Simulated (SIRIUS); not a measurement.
# BeSe under changes of volume

One of the cells (16.616 Å³/atom); the others are scaled copies at fixed shape and fractional positions:

```
CELL_PARAMETERS angstrom
0.00000 2.55179 2.55179
2.55179 0.00000 2.55179
2.55179 2.55179 0.00000
ATOMIC_POSITIONS crystal
Se 0.75000 0.75000 0.75000
Be 0.00000 0.00000 0.00000
```

* Program: SIRIUS 7.12.0
* Functional: PBEsol
* Potentials or basis: all-electron FP-LAPW
* Cutoff: 193 eV
* Basis: apw+lo standard
* k mesh: 9 × 9 × 9
* Occupations: fermi-dirac, width 0.05 eV
* Spin: no spin polarisation

```tsv
volume (Å³/atom)	energy over the lowest point (meV/atom)	gap on the mesh (eV)
15.313	40.98	2.33
15.639	24.54	2.38
15.965	12.79	2.43
16.616	?	?
16.942	0.00	2.56
17.268	2.29	2.60
```

Question: What does the run at 16.616 Å³/atom give?

Answer: Energy over the lowest point 0.76 meV/atom; gap on the mesh 2.52 eV.

Worked out: A Birch-Murnaghan fit of order 3 (a polynomial in V^(-2/3)) to the other rows has its minimum at 16.86 Å³/atom with B0 = V·E''(V) = 79 GPa and B' = 4.0. It gives 0.81 meV/atom at 16.616 Å³/atom, against the run's 0.76. A straight line through the other rows of the gap, of slope 2.24 eV per unit of ln V, gives 2.52 eV, against the run's 2.52.

Energies are extrapolated to zero smearing.

Caveats: an odd mesh through Γ misses points on the zone boundary, where band edges often lie. Spin-orbit coupling on Se is left out.

Cost: 6 timed runs behind this (PBEsol equation of state; inputs of 2 atoms) took 32 to 35 s of wall time each (median 34 s), on one thread of Arm Neoverse V2. The hosts were shared with other jobs, which can slow a run.
